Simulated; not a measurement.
Relaxed bulk SrAl4:

```
CELL_PARAMETERS angstrom
-2.22945 2.22945 5.62879
2.22945 -2.22945 5.62879
2.22945 2.22945 -5.62879
ATOMIC_POSITIONS crystal
Sr 0.00000 0.00000 0.00000
Al 0.75000 0.25000 0.50000
Al 0.25000 0.75000 0.50000
Al 0.38376 0.38376 0.00000
Al 0.61624 0.61624 0.00000
```

Miller indices refer to the conventional cell of I4/mmm (No. 139), a = 4.459 Å, b = 4.459 Å, c = 11.258 Å, α = 90.00°, β = 90.00°, γ = 90.00°.

Consider the (001) slab of 8 planes, 9.9 Å thick with 15 Å of vacuum as cut; outer planes Sr (top) and Al (bottom), all atoms relaxed.

All numbers below come from DFT PBE, scalar-relativistic, plane waves, PAW. Plane waves to 420 eV, a k mesh through Γ of 8×8×1 on the computed 10-atom cell and Gaussian smearing (0.10 eV); no spin polarisation. A dipole correction removes the field between periodic images along c.

(1) Predict the surface energy (mean of both faces).

(2) Estimate the work function.

(3) Predict the dipole of the slab along +c, per cell.

(4) The top two planes lie 1.309 Å apart in the bulk. How does relaxation change this?

In some of the runs charge leaks into the vacuum, so their work functions can be off.

## Answers

(1) 1.00 J/m².

(2) 2.24 eV (top), 4.05 eV (bottom).

(3) 0.20 e·Å.

(4) The spacing becomes 0.939 Å (-28.3 %).

Wall time of the runs, where recorded: PBE single point (2 runs, 5 to 10 atoms), 11 to 21 s each on one thread (processor not recorded); PBE cell relaxation (5 atoms), 37 s on one thread of Intel Xeon 6975P-C (Granite Rapids); PBE relaxation (10 atoms), 1.8 min on one thread (processor not recorded). Each time covers all that its run computed. Some hosts were shared, so the times are rough. The program was a development build.
